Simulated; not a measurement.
# ZrSe3: the cell at several levels of theory

How does the equilibrium cell of the known phase of ZrSe3 (P2_1/m) with 8 atoms a cell depend on the functional? It is relaxed with PBE-D3(BJ), r2SCAN+rVV10 and PBE-D4.

Code: an electronic-structure code. PAW datasets, plane waves, zero pressure. Spin-unpolarised throughout; all numbers are computed.

**The experiment to reproduce.**

From a printed reference work, data compilation, for a bulk crystal of ZrSe3: lattice constant a 5.411 Å; lattice constant c 9.444 Å.

The runs below are set against these values where they give the same quantity.

### Step 1. The cell

The symmetry is P2_1/m (No. 11, monoclinic); conventional cell a = 5.411 Å, b = 3.749 Å, c = 9.444 Å, β = 97.5°, 23.74 Å³ an atom. Near Zr stand 8 Se at 2.72–2.87 Å; near Se stand 4 Zr at 2.72–2.87 Å; near Se stand 1 Se at 2.34 Å and 2 Zr at 2.73 Å; near Se stand 1 Se at 2.34 Å and 2 Zr at 2.74 Å.

The structure in full:

Space group P2_1/m (No. 11). a = 5.411 Å, b = 3.749 Å, c = 9.444 Å, α = 90.00°, β = 97.48°, γ = 90.00°
| atom | site | symmetry | x | y | z |
| --- | --- | --- | --- | --- | --- |
| Zr | 2e | m | 0.2850 | 0.2500 | 0.6560 |
| Se | 2e | m | 0.7620 | 0.2500 | 0.5540 |
| Se | 2e | m | 0.4560 | 0.2500 | 0.1740 |
| Se | 2e | m | 0.8880 | 0.2500 | 0.1690 |

### Step 2. Relaxation with PBE-D3(BJ)

The input, input.yaml:

```yaml
crystal:
  lattice:
    - [5.4109, 0.0, 0.0]
    - [0.0, 3.7488, 0.0]
    - [-1.2294209091, 0.0, 9.3636349901]
  atoms:
    - { symbol: Zr, position: [0.285, 0.25, 0.656] }
    - { symbol: Zr, position: [0.715, 0.75, 0.344] }
    - { symbol: Se, position: [0.762, 0.25, 0.554] }
    - { symbol: Se, position: [0.238, 0.75, 0.446] }
    - { symbol: Se, position: [0.456, 0.25, 0.174] }
    - { symbol: Se, position: [0.544, 0.75, 0.826] }
    - { symbol: Se, position: [0.888, 0.25, 0.169] }
    - { symbol: Se, position: [0.112, 0.75, 0.831] }
kpoints:
  mp_grid: { grid: [4, 6, 4] }
hamiltonian:
  xc: pbe
  dispersion: d3bj
scf:
  occupations: { method: fermi_dirac, width: 0.02 }
relax:
  f_tol: 0.005
  cell: {}
```

Started as:

```bash
dft run input.yaml --threads 8 --pin off --max-ram 20275MiB --backend cpu --events-out ev --progress --plain --runs-dir out
```

Output:

```text
Warning: RAYON_NUM_THREADS=8 ignored (pool sized by the plan → 8); use --threads N
Engine: dft, x86_64-unknown-linux-gnu
Pseudopotentials: kind: paw
Pseudopotential: Zr, paw, valence charge 12, recommended cutoff 420 eV (normal), Zr.paw
Pseudopotential: Se, paw, valence charge 16, recommended cutoff 420 eV (normal), Se.paw
Functional definition: PBE
  parameter kappa = 0.804
  parameter beta = 0.06672455060314922
  exchange = pbe_x(kappa = kappa, mu = beta*pi^2/3)
  correlation = pbe_c(beta = beta)
Crystal: 8 atoms, lattice volume = 189.936 Å³
Basis set: ecut = 420 eV, 3689 PW (Γ), exchange–correlation on 80×54×128 points (8 copies of the dense FFT grid, shifted against one another)
Bands: 72, of which v1, the nominal top of the filled ones, is band 60 counted from 1 (59 counted from 0)
Symmetry: 4 space group operations
Space group: P21/m (ITA 11), of the structure as read, at distance tolerance 5.7e-5 Å
k-points: 40 of 96
Non-local potential: Zr, projectors of the file, l = 0: 3, l = 1: 2, l = 2: 2, l = 3: 2
Non-local potential: Se, projectors of the file, l = 0: 2, l = 1: 2, l = 2: 3, l = 3: 1
PAW form: soft (Blöchl's): semilocal exchange-correlation on the pseudo side does not see the compensation charge
PAW one-centre angular grid: Zr, 590 points (default); XC on 64 Gauss nodes
PAW one-centre angular grid: Se, 590 points (default); XC on 64 Gauss nodes
Initial density: superposition of atomic densities (neutral atoms: chi_scale 0, normalization atom), corrected by the library's trained network
Initial wavefunctions: pseudopotential atomic-orbital guess
Functional: x = pbe(κ = 0.804, μ = 0.2195149727645171), c = pbe(β = 0.06672455060314922)
SCF iter   1: F=—  HF=-41193.806577 eV  |F-HF|=—  |Δ(HF+E_count)|=         —  Δρ=3.93e-3  dr2=6.51e-2  ethr=1.77e-3  ⟨swp⟩=6.1  Hψ=10372  notcnv=0  defer=13
preconditioner: auto → Resta (q_TF=auto, 2.527 Å⁻¹)  ε∞=5.3  [insulator: Δε(μ)=0.489 eV  Ē_g=8.578 eV  σ=0.020 eV  W_gap=1.00  n_scr=52 (ndim 8)  ℏωp=17.9 eV  f_vac=0.061  D(μ)=0.00/eV (n_scr^D=0)  ε∞_Penn≈5.3]
SCF iter   2: F=—  HF=-41193.803514 eV  |F-HF|=—  |Δ(HF+E_count)|=   3.06e-3  Δρ=2.06e-3  dr2=6.03e-3  ethr=5.42e-5  ⟨swp⟩=2.0  Hψ=3669  notcnv=0  defer=180
SCF iter   3: F=—  HF=-41193.805683 eV  |F-HF|=—  |Δ(HF+E_count)|=   2.17e-3  Δρ=8.45e-4  dr2=1.06e-3  ethr=5.03e-6  ⟨swp⟩=2.0  Hψ=3720  notcnv=0  defer=180
SCF iter   4: F=—  HF=-41193.806297 eV  |F-HF|=—  |Δ(HF+E_count)|=   6.14e-4  Δρ=1.78e-4  dr2=6.67e-5  ethr=8.87e-7  ⟨swp⟩=2.0  Hψ=3500  notcnv=0  defer=180
SCF iter   5: F=—  HF=-41193.806324 eV  |F-HF|=—  |Δ(HF+E_count)|=   2.65e-5  Δρ=5.18e-5  dr2=5.95e-6  ethr=5.56e-8  ⟨swp⟩=2.0  Hψ=5067  notcnv=0  defer=180
SCF iter   6: F=—  HF=-41193.806326 eV  |F-HF|=—  |Δ(HF+E_count)|=   1.94e-6  Δρ=2.22e-5  dr2=1.12e-6  ethr=4.96e-9  ⟨swp⟩=2.0  Hψ=5036  notcnv=0  defer=180
SCF iter   7: F=—  HF=-41193.806327 eV  |F-HF|=—  |Δ(HF+E_count)|=   8.74e-7  Δρ=6.52e-6  dr2=1.26e-7  ethr=9.33e-10  ⟨swp⟩=2.0  Hψ=4220  notcnv=0  defer=180
SCF iter   8: F=-41193.806327 eV  HF=-41193.806327 eV  |F-HF|=1.00e-8  |Δ(HF+E_count)|=   8.19e-8  Δρ=2.89e-6  dr2=2.72e-8  ethr=8.33e-11  ⟨swp⟩=4.0  Hψ=10157  notcnv=0
SCF 1 converged in 8 iterations: F = -41193.806327 eV  dr2 = 2.72e-8
relax step   1: F+E_penalty+E_count = -41193.80632671 eV  Δ(F+E_penalty+E_count) = +0.000e0 eV  max|allowed force component| = 3.773e-1 eV/Å  Δτ_max = 0.0000 Å  P = +0.292 GPa  Ω = 189.936 Å³  (8 SCF iters, dr2 threshold 1.00e-7 eV, accepted)
Crystal: 8 atoms, lattice volume = 179.615 Å³
Basis set: ecut = 420 eV, 3483 PW (Γ), exchange–correlation on 80×54×128 points (8 copies of the dense FFT grid, shifted against one another)
Initial density: handed on by an earlier stage of this run
Initial wavefunctions: those handed on with the density
iter 1 solved again at ethr=6.90e-4 eV; its pass at ethr=3.10e-3 eV (dr2=8.28e-1 eV) is discarded
SCF iter   1: F=—  HF=-41193.880413 eV  |F-HF|=—  |Δ(HF+E_count)|=         —  Δρ=1.42e-2  dr2=8.34e-1  ethr=6.90e-4  ⟨swp⟩=1.9  Hψ=12008  notcnv=0
preconditioner: auto → LDOS  [metal: Δε(μ)=0.016 eV  Ē_g=8.511 eV  σ=0.020 eV  W_gap=0.20  n_scr=52 (ndim 8)  ℏωp=18.4 eV  f_vac=0.013  D(μ)=2.94/eV (n_scr^D=14)  β→1.0]
SCF iter   2: F=—  HF=-41194.045625 eV  |F-HF|=—  |Δ(HF+E_count)|=   1.65e-1  Δρ=1.57e-2  dr2=1.71e0  ethr=6.90e-4  ⟨swp⟩=3.2  Hψ=6166  notcnv=0
SCF iter   3: F=—  HF=-41193.723002 eV  |F-HF|=—  |Δ(HF+E_count)|=   3.23e-1  Δρ=3.52e-3  dr2=6.94e-2  ethr=6.90e-4  ⟨swp⟩=2.9  Hψ=4368  notcnv=0  defer=98
SCF iter   4: F=—  HF=-41193.711542 eV  |F-HF|=—  |Δ(HF+E_count)|=   1.15e-2  Δρ=6.42e-4  dr2=1.28e-3  ethr=5.78e-5  ⟨swp⟩=2.1  Hψ=3881  notcnv=0  defer=129
SCF iter   5: F=—  HF=-41193.711443 eV  |F-HF|=—  |Δ(HF+E_count)|=   9.89e-5  Δρ=1.96e-4  dr2=9.56e-5  ethr=1.07e-6  ⟨swp⟩=2.5  Hψ=4944  notcnv=0  defer=129
SCF iter   6: F=—  HF=-41193.711426 eV  |F-HF|=—  |Δ(HF+E_count)|=   1.72e-5  Δρ=5.93e-5  dr2=1.59e-5  ethr=7.97e-8  ⟨swp⟩=2.0  Hψ=3864  notcnv=0  defer=129
SCF iter   7: F=—  HF=-41193.711427 eV  |F-HF|=—  |Δ(HF+E_count)|=   1.23e-6  Δρ=2.18e-5  dr2=1.38e-6  ethr=1.33e-8  ⟨swp⟩=2.0  Hψ=4006  notcnv=0  defer=129
SCF iter   8: F=-41193.711428 eV  HF=-41193.711428 eV  |F-HF|=1.35e-7  |Δ(HF+E_count)|=   8.81e-7  Δρ=8.95e-6  dr2=3.10e-7  ethr=6.67e-10  ⟨swp⟩=4.0  Hψ=8972  notcnv=0
SCF 2 converged in 8 iterations: F = -41193.711428 eV  dr2 = 3.10e-7
relax step   2: F+E_penalty+E_count = -41193.71142780 eV  Δ(F+E_penalty+E_count) = +9.490e-2 eV  max|allowed force component| = 5.527e-1 eV/Å  Δτ_max = 0.1889 Å  P = -0.244 GPa  Ω = 179.615 Å³  energy of the carried Pulay correction = +1.036e-3 eV  (8 SCF iters, dr2 threshold 8.00e-7 eV, rejected (line search))
Crystal: 8 atoms, lattice volume = 186.325 Å³
Basis set: ecut = 420 eV, 3607 PW (Γ), exchange–correlation on 80×54×128 points (8 copies of the dense FFT grid, shifted against one another)
iter 1 solved again at ethr=2.94e-4 eV; its pass at ethr=3.10e-3 eV (dr2=3.52e-1 eV) is discarded
SCF iter   1: F=—  HF=-41193.916398 eV  |F-HF|=—  |Δ(HF+E_count)|=         —  Δρ=1.03e-2  dr2=3.54e-1  ethr=2.94e-4  ⟨swp⟩=1.9  Hψ=12234  notcnv=0
preconditioner: auto → LDOS  [insulator: Δε(μ)=0.052 eV  Ē_g=8.600 eV  σ=0.020 eV  W_gap=0.52  n_scr=52 (ndim 8)  ℏωp=18.0 eV  f_vac=0.048  D(μ)=1.54/eV (n_scr^D=4)  ε∞_Penn≈5.4  β→1.0]
SCF iter   2: F=—  HF=-41194.079888 eV  |F-HF|=—  |Δ(HF+E_count)|=   1.63e-1  Δρ=1.30e-2  dr2=1.35e0  ethr=2.94e-4  ⟨swp⟩=3.1  Hψ=6166  notcnv=0  recentre
preconditioner: auto → Resta (q_TF=auto, 2.535 Å⁻¹)  ε∞=5.6  [insulator: Δε(μ)=0.121 eV  Ē_g=8.433 eV  σ=0.020 eV  W_gap=0.90  n_scr=52 (ndim 8)  ℏωp=18.0 eV  f_vac=0.040  D(μ)=0.17/eV (n_scr^D=0)  ε∞_Penn≈5.6  β→0.5]
SCF iter   3: F=—  HF=-41193.831566 eV  |F-HF|=—  |Δ(HF+E_count)|=   2.48e-1  Δρ=3.01e-3  dr2=1.05e-2  ethr=2.94e-4  ⟨swp⟩=4.0  Hψ=6185  notcnv=0  defer=29
SCF iter   4: F=—  HF=-41193.831102 eV  |F-HF|=—  |Δ(HF+E_count)|=   4.63e-4  Δρ=7.51e-4  dr2=1.07e-3  ethr=8.75e-6  ⟨swp⟩=2.0  Hψ=5588  notcnv=0  defer=112
SCF iter   5: F=—  HF=-41193.831317 eV  |F-HF|=—  |Δ(HF+E_count)|=   2.15e-4  Δρ=1.85e-4  dr2=6.26e-5  ethr=8.88e-7  ⟨swp⟩=2.0  Hψ=3828  notcnv=0  defer=112
SCF iter   6: F=—  HF=-41193.831350 eV  |F-HF|=—  |Δ(HF+E_count)|=   3.23e-5  Δρ=6.81e-5  dr2=1.23e-5  ethr=5.22e-8  ⟨swp⟩=2.0  Hψ=5089  notcnv=0  defer=112
SCF iter   7: F=—  HF=-41193.831357 eV  |F-HF|=—  |Δ(HF+E_count)|=   7.77e-6  Δρ=2.08e-5  dr2=1.39e-6  ethr=1.02e-8  ⟨swp⟩=2.0  Hψ=4289  notcnv=0  defer=112
SCF iter   8: F=—  HF=-41193.831357 eV  |F-HF|=—  |Δ(HF+E_count)|=   5.34e-7  Δρ=8.38e-6  dr2=2.76e-7  ethr=1.16e-9  ⟨swp⟩=2.0  Hψ=5057  notcnv=0  defer=112
SCF iter   9: F=—  HF=-41193.831357 eV  |F-HF|=—  |Δ(HF+E_count)|=   3.23e-8  Δρ=3.10e-6  dr2=2.79e-8  ethr=2.30e-10  ⟨swp⟩=2.0  Hψ=5089  notcnv=0  defer=112
SCF iter  10: F=—  HF=-41193.831357 eV  |F-HF|=—  |Δ(HF+E_count)|=   1.37e-8  Δρ=1.15e-6  dr2=2.96e-9  ethr=2.32e-11  ⟨swp⟩=2.0  Hψ=3447  notcnv=0  defer=112
SCF iter  11: F=—  HF=-41193.831357 eV  |F-HF|=—  |Δ(HF+E_count)|=   3.67e-9  Δρ=3.22e-7  dr2=2.61e-10  ethr=2.46e-12  ⟨swp⟩=2.0  Hψ=3648  notcnv=0  defer=112
SCF iter  12: F=-41193.831357 eV  HF=-41193.831357 eV  |F-HF|=7.28e-12  |Δ(HF+E_count)|=  2.69e-10  Δρ=1.31e-7  dr2=5.81e-11  ethr=1.00e-12  ⟨swp⟩=4.0  Hψ=10158  notcnv=0
SCF 3 converged in 12 iterations: F = -41193.831357 eV  dr2 = 5.81e-11
relax step   3: F+E_penalty+E_count = -41193.83135694 eV  Δ(F+E_penalty+E_count) = -2.503e-2 eV  max|allowed force component| = 1.347e-1 eV/Å  Δτ_max = 0.0551 Å  P = -0.257 GPa  Ω = 186.325 Å³  energy of the carried Pulay correction = +3.558e-4 eV  (12 SCF iters, accepted)
[... 10 lines left out ...]
relax step   4: F+E_penalty+E_count = -41193.83499672 eV  Δ(F+E_penalty+E_count) = -3.640e-3 eV  max|allowed force component| = 6.926e-2 eV/Å  Δτ_max = 0.0074 Å  P = -0.094 GPa  Ω = 185.969 Å³  energy of the carried Pulay correction = +3.913e-4 eV  (5 SCF iters, dr2 threshold 8.00e-7 eV, accepted)
[... 11 lines left out ...]
relax step   5: F+E_penalty+E_count = -41193.83586526 eV  Δ(F+E_penalty+E_count) = -8.685e-4 eV  max|allowed force component| = 3.026e-2 eV/Å  Δτ_max = 0.0135 Å  P = +0.072 GPa  Ω = 185.536 Å³  energy of the carried Pulay correction = +4.345e-4 eV  (6 SCF iters, dr2 threshold 3.00e-7 eV, accepted)
[... 11 lines left out ...]
relax step   6: F+E_penalty+E_count = -41193.83605907 eV  Δ(F+E_penalty+E_count) = -1.938e-4 eV  max|allowed force component| = 1.226e-2 eV/Å  Δτ_max = 0.0060 Å  P = +0.081 GPa  Ω = 185.352 Å³  energy of the carried Pulay correction = +4.529e-4 eV  (6 SCF iters, dr2 threshold 5.72e-8 eV, accepted)
[... 9 lines left out ...]
relax step   7: F+E_penalty+E_count = -41193.83630137 eV  Δ(F+E_penalty+E_count) = -2.423e-4 eV  max|allowed force component| = 4.283e-3 eV/Å  Δτ_max = 0.0081 Å  P = -0.017 GPa  Ω = 185.496 Å³  energy of the carried Pulay correction = +4.385e-4 eV  (5 SCF iters, dr2 threshold 1.17e-7 eV, accepted)
Basis set: ecut = 420 eV, 3599 PW (Γ), exchange–correlation on 80×50×128 points (8 copies of the dense FFT grid, shifted against one another)
Initial wavefunctions: pseudopotential atomic-orbital guess (no wavefunctions were taken with the density)
iter 1 solved again at ethr=2.26e-7 eV; its pass at ethr=3.10e-3 eV (dr2=2.71e-4 eV) is discarded
SCF iter   1: F=—  HF=-41193.835887 eV  |F-HF|=—  |Δ(HF+E_count)|=         —  Δρ=1.96e-5  dr2=1.66e-7  ethr=2.26e-7  ⟨swp⟩=3.0  Hψ=16363  notcnv=0
eigensolver tolerance schedule: the retry pair's looser diagonalisation over-reported the residual by 1634.26 of it (diagonalisation noise at 0.14 of the residual, at the tolerance the schedule requests for it); recorded, not acted on — ethr = c·dr2/N_el stays at c = 1.0e-1
preconditioner: auto → LDOS  [metal: Δε(μ)=0.026 eV  Ē_g=8.580 eV  σ=0.020 eV  W_gap=0.29  n_scr=52 (ndim 8)  ℏωp=18.1 eV  f_vac=0.038  D(μ)=0.87/eV (n_scr^D=2)  β→1.0]
SCF iter   2: F=—  HF=-41193.835880 eV  |F-HF|=—  |Δ(HF+E_count)|=   6.77e-6  Δρ=6.17e-6  dr2=2.38e-7  ethr=1.38e-10  ⟨swp⟩=3.0  Hψ=6268  notcnv=0
SCF iter   3: F=—  HF=-41193.835880 eV  |F-HF|=—  |Δ(HF+E_count)|=   8.23e-8  Δρ=4.89e-6  dr2=1.47e-7  ethr=1.38e-10  ⟨swp⟩=2.0  Hψ=5201  notcnv=0
SCF iter   4: F=—  HF=-41193.835880 eV  |F-HF|=—  |Δ(HF+E_count)|=   2.41e-8  Δρ=1.19e-6  dr2=4.44e-9  ethr=1.22e-10  ⟨swp⟩=2.0  Hψ=3487  notcnv=0
SCF iter   5: F=—  HF=-41193.835880 eV  |F-HF|=—  |Δ(HF+E_count)|=  6.69e-10  Δρ=4.34e-7  dr2=4.86e-10  ethr=3.70e-12  ⟨swp⟩=3.0  Hψ=5332  notcnv=0
SCF iter   6: F=-41193.835880 eV  HF=-41193.835880 eV  |F-HF|=2.91e-11  |Δ(HF+E_count)|=  6.55e-11  Δρ=1.36e-7  dr2=2.42e-11  ethr=1.00e-12  ⟨swp⟩=3.2  Hψ=10657  notcnv=0
SCF 8 converged in 6 iterations: F = -41193.835880 eV  dr2 = 2.42e-11
relax step   8: F+E_penalty+E_count = -41193.83587980 eV  Δ(F+E_penalty+E_count) = +4.216e-4 eV  max|allowed force component| = 4.216e-3 eV/Å  Δτ_max = 0.0000 Å  P = -0.018 GPa  Ω = 185.496 Å³  stress off target by 2.47e-2 GPa  SCF on the basis re-selected at this cell (its energy is not comparable with the rows above)  (6 SCF iters)
basis re-selected at this cell: Δ(F+E_penalty+E_count) = +4.216e-4 eV, ΔP = -0.001 GPa vs the last step (what re-selecting the basis moved, of the pressure what is left beyond the Pulay correction that the steps carried, after the strain that the cell walked since its last selection, with what the two solves' SCF thresholds leave and, on support functions, any second-order correction that the steps lacked; it is no measure of the basis error at this ecutwfc). The dense FFT grid was sized anew with the basis: this SCF ran on 40×25×64 points, the steps before it on 40×27×64, so part of this shift can come from that change (see relax.cell in the input reference). This SCF's stress stands 2.47e-2 GPa from its target on what of the cell is left free (relax.cell.stress_tol is 5.00e-2 GPa) and its largest allowed force component is 4.22e-3 eV/Å (relax.f_tol is 5.00e-3 eV/Å): within both
SCF converged after 6 iterations
Free energy (F): -41193.835880 eV
Harris-Foulkes:  -41193.835880 eV  (|F-HF|=2.91e-11)
Internal energy: -41193.834682 eV  (E = F + TS)
E sigma→0 (E₀):  -41193.835281 eV
Entropy (-TS):   -0.001198 eV (-0.150 meV/atom)
Fermi energy:    10.065669 eV
--- Per-component energies (eV) ---
  E_band       = -2412.070470
  E_kinetic    = 1381.188407
  E_local      = -15912.976336  (includes V_loc(G=0)·N_el)
  E_nonlocal   = -3416.085388
  E_hartree    = 7679.101572
  E_xc         = -952.678128
  E_vxc        = -976.414609  (∫ρ·V_xc dr)
  E_paw        = -17374.962794  (= ΣΔE_a)
  E_vpaw       = 1154.017952  (= ΣTr[D̂ρ^β])
  E_aug_tail   = -0.003554  (compensation charges beyond the density's cutoff)
  E_ewald      = -12594.107533
  E_disp       = -3.310928  (pairwise vdW)
  E_smearing   = -0.001198  (= −TS)
  E_closure    = 0.000000  (closes the sum)
  Σ components = -41193.835880   (vs F -41193.835880, Δ=0.00e0)
--- Forces (eV/Å), atoms counted from 1 ---
  atom   1  Zr    -0.00018062     0.00000000     0.00227108
  atom   2  Zr     0.00018062     0.00000000    -0.00227108
  atom   3  Se     0.00070445     0.00000000    -0.00421587
  atom   4  Se    -0.00070445     0.00000000     0.00421587
  atom   5  Se     0.00293831     0.00000000     0.00077895
  atom   6  Se    -0.00293831     0.00000000    -0.00077895
  atom   7  Se    -0.00233784     0.00000000     0.00038574
  atom   8  Se     0.00233784     0.00000000    -0.00038574
  max |Σ_I F_I| component: 4.34e-19 eV/Å
--- Stress (GPa, compression-positive) ---
       -0.014265       0.000000      -0.001060
        0.000000      -0.024685       0.000000
       -0.001060       0.000000      -0.013966
  P = ⅓ Tr σ = -0.0176 GPa (-0.176 kbar)
--- Relaxed structure (7 steps of the walk, 6 accepted, 1 SCFs on fresh bases) ---
  F+E_penalty+E_count = -41193.83587980 eV   max|allowed force component| = 4.216e-3 eV/Å   (the final SCF, on the basis selected at the relaxed cell)
  cell:  # Å, volume = 185.4960 Å³
    - [5.387321435036684, -5.117612505462203e-19, 0.00460953555452523]
    - [-3.5456034597713333e-19, 3.727732485825722, 7.980596338876815e-18]
    - [-1.2160867153098844, 2.004996132721215e-17, 9.235662769111304]
  atoms:
    - { symbol: Zr, position: [0.28542671493060456, 0.25, 0.6596493498317321] }
    - { symbol: Zr, position: [0.7145732850693955, 0.7500000000000001, 0.340350650168268] }
    - { symbol: Se, position: [0.7634441119783544, 0.25, 0.5570639381348133] }
    - { symbol: Se, position: [0.23655588802164595, 0.7500000000000001, 0.4429360618651868] }
    - { symbol: Se, position: [0.44914439799591827, 0.25, 0.1708931735017642] }
    - { symbol: Se, position: [0.5508556020040821, 0.7500000000000001, 0.829106826498236] }
    - { symbol: Se, position: [0.8893225443370107, 0.25, 0.161500200155097] }
    - { symbol: Se, position: [0.11067745566298928, 0.7500000000000001, 0.838499799844903] }
```

Wall time 24 s (8 threads of Intel Xeon Platinum 8488C (Sapphire Rapids), shared host); peak memory 1.2 GiB.

The steps:

```
step  energy change (meV/atom)  largest force (eV/Å)  pressure (GPa)  volume (Å³/atom)
   1                       0.0                0.3773            0.29            23.742
  2*                      11.9                0.5527           -0.24            22.452
   3                      -3.1                0.1347           -0.26            23.291
   4                      -3.6                0.0693           -0.09            23.246
   5                      -3.7                0.0303            0.07            23.192
   6                      -3.7                0.0123            0.08            23.169
   7                      -3.7                0.0043           -0.02            23.187
   8                      -3.7                0.0042           -0.02            23.187
```

A star marks a trial step that the optimiser took back.

Step 8 solves the same cell on a plane-wave basis chosen anew, so the energy can jump there without a move.

The table lists every geometry solved, with passes on a fresh basis, whose energies don't compare exactly with the rows above.

|  | before | after | change |
| --- | --- | --- | --- |
| a (Å) | 5.411 | 5.387 | -0.44 % |
| b (Å) | 3.749 | 3.728 | -0.56 % |
| c (Å) | 9.444 | 9.315 | -1.36 % |
| β (°) | 97.480 | 97.452 | -0.03 % |
| volume (Å³/atom) | 23.742 | 23.187 | -2.34 % |
| shortest distance (Å) | 2.344 | 2.384 | +1.71 % |
| space group | P2_1/m | P2_1/m | same |

(Part 1 of 3 ends here.)
